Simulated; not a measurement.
## Si: F interstitial

Theory: DFT PBE, scalar-relativistic, plane waves, PAW. (420 eV cutoff, 1×1×1 k-mesh, Gaussian smearing of 0.02 eV, collinear spin in charge 0 alone)

Host crystal, relaxed:

```yaml
crystal:
  lattice:
    - [3.85128, 0.00000, 0.00000]
    - [-1.92564, 3.33531, 0.00000]
    - [0.00000, 0.00000, 6.36502]
  atoms:
    - { symbol: Si, position: [0.33333, 0.66667, 0.06293] }
    - { symbol: Si, position: [0.66667, 0.33333, 0.56293] }
    - { symbol: Si, position: [0.33333, 0.66667, 0.43707] }
    - { symbol: Si, position: [0.66667, 0.33333, 0.93707] }
```

Supercell of 48 atoms, rows in host cell vectors: 2 0 -1; -2 -2 -1; 0 2 -1. Atoms relax at the host's cell, keeping the symmetry that the supercell leaves at the site. The cell is small, so energies carry finite-size errors of tenths of an eV. The zone centre alone is far too coarse a mesh for this cell, so the numbers show that error and aren't the defect's converged properties. The host's Kohn–Sham gap is 0.45 eV.

Defect: F interstitial, charge -1.

Command:

```bash
dft run input.yaml --threads 4 --pin off --max-ram 8192MiB --backend cpu --events-out ev --progress --plain --runs-dir out
```

The input:

```yaml
crystal:
  lattice:
    - [7.7025612697, 1.0e-10, -6.3650227274]
    - [-3.8512806348, -6.6706137338, -6.3650227274]
    - [-3.8512806349, 6.6706137337, -6.3650227274]
  atoms:
    - { symbol: Si, position: [0.1449295539, 0.4791410895, 0.3124724662] }
    - { symbol: Si, position: [0.3122539546, 0.6455852558, 0.9790508592] }
    - { symbol: Si, position: [0.9790508592, 0.3122539546, 0.6455852558] }
    - { symbol: Si, position: [0.8128262515, 0.6458801018, 0.4786022669] }
    - { symbol: Si, position: [0.4791410895, 0.3124724662, 0.1449295539] }
    - { symbol: Si, position: [0.6458801018, 0.4786022669, 0.8128262515] }
    - { symbol: Si, position: [0.3124724662, 0.1449295539, 0.4791410895] }
    - { symbol: Si, position: [0.9782581452, 0.8124209849, 0.1444403906] }
    - { symbol: Si, position: [0.1444403906, 0.9782581452, 0.8124209849] }
    - { symbol: Si, position: [0.6455852558, 0.9790508592, 0.3122539546] }
    - { symbol: Si, position: [0.8124209849, 0.1444403906, 0.9782581452] }
    - { symbol: Si, position: [0.4786022669, 0.8128262515, 0.6458801018] }
    - { symbol: Si, position: [0.1457772673, 0.31246694, 0.9789418867] }
    - { symbol: Si, position: [0.3125015772, 0.4793078041, 0.6452084778] }
    - { symbol: Si, position: [0.9789418867, 0.1457772673, 0.31246694] }
    - { symbol: Si, position: [0.8118108637, 0.4796793963, 0.1446002906] }
    - { symbol: Si, position: [0.4796793963, 0.1446002906, 0.8118108637] }
    - { symbol: Si, position: [0.6452084778, 0.3125015772, 0.4793078041] }
    - { symbol: Si, position: [0.31246694, 0.9789418867, 0.1457772673] }
    - { symbol: Si, position: [0.9787989482, 0.6448334337, 0.8116841105] }
    - { symbol: Si, position: [0.1446002906, 0.8118108637, 0.4796793963] }
    - { symbol: Si, position: [0.6448334337, 0.8116841105, 0.9787989482] }
    - { symbol: Si, position: [0.8116841105, 0.9787989482, 0.6448334337] }
    - { symbol: Si, position: [0.4793078041, 0.6452084778, 0.3125015772] }
    - { symbol: Si, position: [0.0205070818, 0.3547310664, 0.1874532315] }
    - { symbol: Si, position: [0.1877480775, 0.5210793788, 0.8542824741] }
    - { symbol: Si, position: [0.8542824741, 0.1877480775, 0.5210793788] }
    - { symbol: Si, position: [0.6884037794, 0.5208608671, 0.3541922438] }
    - { symbol: Si, position: [0.3547310664, 0.1874532315, 0.0205070818] }
    - { symbol: Si, position: [0.5208608671, 0.3541922438, 0.6884037794] }
    - { symbol: Si, position: [0.1874532315, 0.0205070818, 0.3547310664] }
    - { symbol: Si, position: [0.8550751881, 0.6888929427, 0.0209123484] }
    - { symbol: Si, position: [0.0209123484, 0.8550751881, 0.6888929427] }
    - { symbol: Si, position: [0.5210793788, 0.8542824741, 0.1877480775] }
    - { symbol: Si, position: [0.6888929427, 0.0209123484, 0.8550751881] }
    - { symbol: Si, position: [0.3541922438, 0.6884037794, 0.5208608671] }
    - { symbol: Si, position: [0.0216492228, 0.1884998996, 0.8545343851] }
    - { symbol: Si, position: [0.1881248555, 0.3540255292, 0.5208317561] }
    - { symbol: Si, position: [0.8545343851, 0.0216492228, 0.1884998996] }
    - { symbol: Si, position: [0.6887330427, 0.353653937, 0.0215224696] }
    - { symbol: Si, position: [0.353653937, 0.0215224696, 0.6887330427] }
    - { symbol: Si, position: [0.5208317561, 0.1881248555, 0.3540255292] }
    - { symbol: Si, position: [0.1884998996, 0.8545343851, 0.0216492228] }
    - { symbol: Si, position: [0.8543914466, 0.5208663933, 0.687556066] }
    - { symbol: Si, position: [0.0215224696, 0.6887330427, 0.353653937] }
    - { symbol: Si, position: [0.5208663933, 0.687556066, 0.8543914466] }
    - { symbol: Si, position: [0.687556066, 0.8543914466, 0.5208663933] }
    - { symbol: Si, position: [0.3540255292, 0.5208317561, 0.1881248555] }
    - { symbol: F, position: [0.9166666667, 0.9166666667, 0.9166666667] }
  host:
    lattice:
      - [3.8512806348, 0.0, 0.0]
      - [-1.9256403174, 3.3353068669, 0.0]
      - [0.0, 0.0, 6.3650227274]
    atoms:
      - { symbol: Si, position: [0.3333333333, 0.6666666667, 0.0629309403] }
      - { symbol: Si, position: [0.6666666667, 0.3333333333, 0.5629309403] }
      - { symbol: Si, position: [0.3333333333, 0.6666666667, 0.4370690597] }
      - { symbol: Si, position: [0.6666666667, 0.3333333333, 0.9370690597] }
total_charge: -1
basis:
  ecutwfc: 420
  xc_grid: 2
kpoints:
  mp_grid: { grid: [1, 1, 1], shift: [0.0, 0.0, 0.0] }
hamiltonian:
  xc: pbe
scf:
  occupations: { method: gaussian, width: 0.02 }
output:
  forces: true
  stress: false
  eigenvalues: true
  charged_corrections:
    defect_position: [0.91666667, 0.91666667, 0.91666667]
    epsilon: [[12.6179, 0.0, 0.0], [0.0, 12.6179, 0.0], [0.0, 0.0, 13.7065]]
relax:
  adjacent_minimum: "off"
  f_tol: 0.025
  max_steps: 45
```

From the output:

```
Warning: RAYON_NUM_THREADS=4 ignored (pool sized by the plan → 4); use --threads N
Crystal: 49 atoms, lattice volume = 981.120 Å³
Basis set: ecut = 420 eV, 19113 PW (Γ), exchange–correlation on 144×144×144 points (8 copies of the dense FFT grid, shifted against one another)
Bands: 149, of which v1, the nominal top of the filled ones, is band 100 counted from 1 (99 counted from 0)
Symmetry: 6 space group operations
Space group: R32 (ITA 155), of the structure as read, at distance tolerance 9.9e-5 Å
k-points: 1
relax step   1: F+E_penalty+E_count = -31319.63480610 eV  Δ(F+E_penalty+E_count) = +0.000e0 eV  max|allowed force component| = 1.353e-1 eV/Å  Δτ_max = 0.0000 Å
relax step   2: F+E_penalty+E_count = -31319.64838392 eV  Δ(F+E_penalty+E_count) = -1.358e-2 eV  max|allowed force component| = 2.691e-2 eV/Å  Δτ_max = 0.0042 Å
relax step   3: F+E_penalty+E_count = -31319.64924881 eV  Δ(F+E_penalty+E_count) = -8.649e-4 eV  max|allowed force component| = 6.449e-3 eV/Å  Δτ_max = 0.0023 Å
relax step   4: F+E_penalty+E_count = -31319.65319203 eV  Δ(F+E_penalty+E_count) = -3.943e-3 eV  max|allowed force component| = 2.411e-2 eV/Å  Δτ_max = 0.0117 Å
relax step   5: F+E_penalty+E_count = -31319.67773707 eV  Δ(F+E_penalty+E_count) = -2.455e-2 eV  max|allowed force component| = 7.989e-2 eV/Å  Δτ_max = 0.0315 Å
relax step   6: F+E_penalty+E_count = -31319.69211267 eV  Δ(F+E_penalty+E_count) = -1.438e-2 eV  max|allowed force component| = 1.653e-1 eV/Å  Δτ_max = 0.0769 Å
relax step   7: F+E_penalty+E_count = -31319.72235466 eV  Δ(F+E_penalty+E_count) = -3.024e-2 eV  max|allowed force component| = 8.412e-2 eV/Å  Δτ_max = 0.0357 Å
relax step   8: F+E_penalty+E_count = -31319.72781715 eV  Δ(F+E_penalty+E_count) = -5.462e-3 eV  max|allowed force component| = 3.847e-2 eV/Å  Δτ_max = 0.0263 Å
relax step   9: F+E_penalty+E_count = -31319.73087520 eV  Δ(F+E_penalty+E_count) = -3.058e-3 eV  max|allowed force component| = 7.411e-3 eV/Å  Δτ_max = 0.0114 Å
SCF converged after 6 iterations
Free energy (F): -31319.730875 eV
E sigma→0 (E₀):  -31319.730875 eV
Fermi energy:    6.529194 eV
```

The relaxation gained 0.10 eV in 9 steps. It took 34 s on 4 threads of Arm Neoverse V1, with other jobs on the host, peak memory 0.87 GiB.